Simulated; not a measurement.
**Sn₂Pt under strain**

Level of theory: DFT PBE, scalar-relativistic, plane waves, PAW. Settings: 420 eV cutoff, 8×8×6 k-mesh, Gaussian smearing of 0.10 eV, no spin polarisation.

Starting point, cell and atoms relaxed:

```xyz
6
Lattice="3.2767 3.2767 0.0000 -3.2767 3.2767 0.0000 0.0000 0.0000 6.5535" Properties=species:S:1:pos:R:3 pbc="T T T"
Sn   -1.6384    1.6384    4.9151
Sn    1.6384    1.6384    4.9151
Sn    1.6384    1.6384    1.6384
Sn   -1.6384    1.6384    1.6384
Pt    0.0000    0.0000    0.0000
Pt    0.0000    3.2767    3.2767
```

Deformation: shear that moves c along a by the strain times its height over the a-b plane, the cell held and the atoms relaxed, all within the symmetry that the strain leaves. Energies are extrapolated to zero smearing. Stress is positive in compression, on the Cartesian axes of the cell above. On this cell's mesh the reference holds a stress of up to 0.32 GPa.

Spin–orbit coupling is left out, which can shift energies with elements as heavy as these.

Strains computed: +1.5, +3.0, +4.5, +6.0 %.

(1) At which strain does the energy stand 1.4 meV/atom over the relaxed crystal with σxx = -0.28, σyy = -0.28, σzz = 0.25, σyz = -0.49, σxz = -0.49, σxy = 0.01 GPa?

Results:

(1) +3.0 %.

Wall-clock times with 6 atoms in the input, where recorded: PBE single point, 19 s; PBE relaxation (4 runs), 2.1 min each. They ran on one thread (processor not recorded). This isn't a like-for-like benchmark. The program was a development build.
